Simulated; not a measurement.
## InTe (Fm-3m): electronic heat capacity and spin susceptibility from the density of states

These are results of DFT PBE, scalar-relativistic, plane waves, PAW, not measurements.

Cutoff 420 eV; k points 12×12×12 on the computed 2-atom cell (Γ-centred); Gaussian smearing, width 0.10 eV; no spin polarisation.

Relaxed cell: Fm-3m, a = 6.285 Å, b = 6.285 Å, c = 6.285 Å, α = 90.00°, β = 90.00°, γ = 90.00°, 2 atoms in the primitive cell. Whether it is the stable form of this composition wasn't checked.

The density of states at the Fermi level is 1.021 states/eV in the cell of 2 atoms (1 formula unit; both spins, tetrahedra on a 18×18×18 mesh).

What Sommerfeld coefficient and Pauli susceptibility does this give?

Per formula unit N(E_F) = 1.021 states/eV. γ = (π²/3) k_B² N(E_F) N_A = 2.357 mJ/(mol K²) per state/eV, so γ = 2.4 mJ/(mol K²), a mole of formula units. χ_P = μ_B² N(E_F) N_A = 3.23×10⁻⁵ emu/mol per state/eV gives 3.3×10⁻⁵ emu/mol. This is the bare band result: a measured γ of the same phase is as a rule larger by a factor 1 + λ from phonons and spin fluctuations, the spin part of χ is larger by the Stoner factor, and a measured χ also holds orbital and core terms. N(E_F) at one energy is sensitive to the mesh where the density of states has sharp peaks.

Spin-orbit coupling is left out, which matters for the bands of heavy elements.

Timing: the PBE single point behind this (2 atoms in its input) took 22 s (wall time) on one thread (processor not recorded). Command: `dft run input.yaml --threads 1 --pin off --max-ram 2560MiB --backend cpu --events-out ev --progress --plain --runs-dir out`. The program was a development build.
